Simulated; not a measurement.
# CaBi6P4O20: ²⁰⁹Bi NMR of the central transition

Cell: a Materials Project structure (computed, not necessarily an observed phase), atoms as given.

```
CELL_PARAMETERS angstrom
6.98859 0.00000 0.00000
-2.94594 7.11781 0.00000
-0.57136 -3.19868 8.73418
ATOMIC_POSITIONS crystal
Ca 0.00000 0.50000 0.00000
Bi 0.80925 0.80353 0.32256
Bi 0.33601 0.63167 0.51341
Bi 0.43316 0.29043 0.08468
Bi 0.56684 0.70957 0.91532
Bi 0.66399 0.36833 0.48659
Bi 0.19075 0.19647 0.67744
P 0.34084 0.88943 0.25177
P 0.65916 0.11057 0.74823
P 0.94865 0.23374 0.23892
P 0.05135 0.76626 0.76108
O 0.44798 0.47229 0.63748
O 0.14874 0.99909 0.83250
O 0.34586 0.81213 0.07935
O 0.22511 0.68545 0.75957
O 0.51732 0.87530 0.35196
O 0.89090 0.67137 0.85428
O 0.48268 0.12470 0.64804
O 0.05366 0.29756 0.41018
O 0.63528 0.89122 0.69413
O 0.85126 0.00091 0.16750
O 0.77489 0.31455 0.24043
O 0.94634 0.70244 0.58983
O 0.55202 0.52771 0.36252
O 0.87940 0.25216 0.72994
O 0.31758 0.40892 0.90470
O 0.65414 0.18787 0.92065
O 0.68242 0.59108 0.09530
O 0.10910 0.32863 0.14572
O 0.36472 0.10878 0.30587
O 0.12060 0.74784 0.27006
```

Sites (sets of like atoms) are named by element and the number of their first atom in this list.

Computed with an electronic-structure code: DFT, PBE, plane waves and PAW, scalar-relativistic, 420 eV cutoff, Γ-centred 4×3×3 k-points, Fermi–Dirac smearing 0.02 eV.

²⁰⁹Bi has I = 9/2 and Q = -516.0 mb (Pyykkö 2018); at 23.5 T its Larmor frequency is ν₀ = 163.6 MHz (from the bare nuclear moment; shielding lowers the observed one by a per cent or two). Only the quadrupole interaction is simulated: positions count from each site's isotropic chemical shift, and shift anisotropy, dipolar and J coupling are left out.

**Question.** Give C_Q, η, the quadrupolar product P_Q = |C_Q|(1 + η²/3)^½, the second-order isotropic shift and the breadth of the pattern (static powder) for each Bi site.

**Answer.** 

```json
{"site": "Bi2", "first shell": "5 O at 2.14–2.42 Å", "C_Q (MHz)": "662", "η": "0.41", "P_Q (MHz)": "680", "δ_QIS (ppm)": "-24018", "breadth (kHz)": "26505"}
{"site": "Bi3", "first shell": "5 O at 2.22–2.44 Å; also 1 O at 2.73 Å", "C_Q (MHz)": "436", "η": "0.37", "P_Q (MHz)": "446", "δ_QIS (ppm)": "-10311", "breadth (kHz)": "11200"}
{"site": "Bi4", "first shell": "8 O at 2.27–2.78 Å", "C_Q (MHz)": "347", "η": "0.34", "P_Q (MHz)": "354", "δ_QIS (ppm)": "-6488", "breadth (kHz)": "6928"}
```

δ_QIS = −(ν_Q²/30ν₀²)[I(I+1) − 3/4](1 + η²/3) × 10⁶ ppm with ν_Q = 3|C_Q|/[2I(2I−1)]; it falls as 1/B₀² in ppm, and the breadth as 1/B₀ in kHz.

At Bi2 V_zz points along its shortest bond, to O (within 11°).

With ν_Q/ν₀ up to 0.17, terms beyond second order are no longer negligible.

Spin–orbit coupling is left out, which by the program's warning shifts gradients at and beside heavy atoms such as Bi by some per cent, and by up to a factor of two. Newer work puts Q(²⁰⁹Bi) near −420 mb, which would lower these couplings by about a fifth.

Timing: the run behind this (31 atoms in its input) took 2.2 min (wall time) on one thread of Arm Neoverse V2. The command was `dft run input.yaml --threads 1 --pin off --max-ram 3072MiB --backend cpu --events-out ev --progress --plain --runs-dir out`. The host was shared, and the program was a development build.
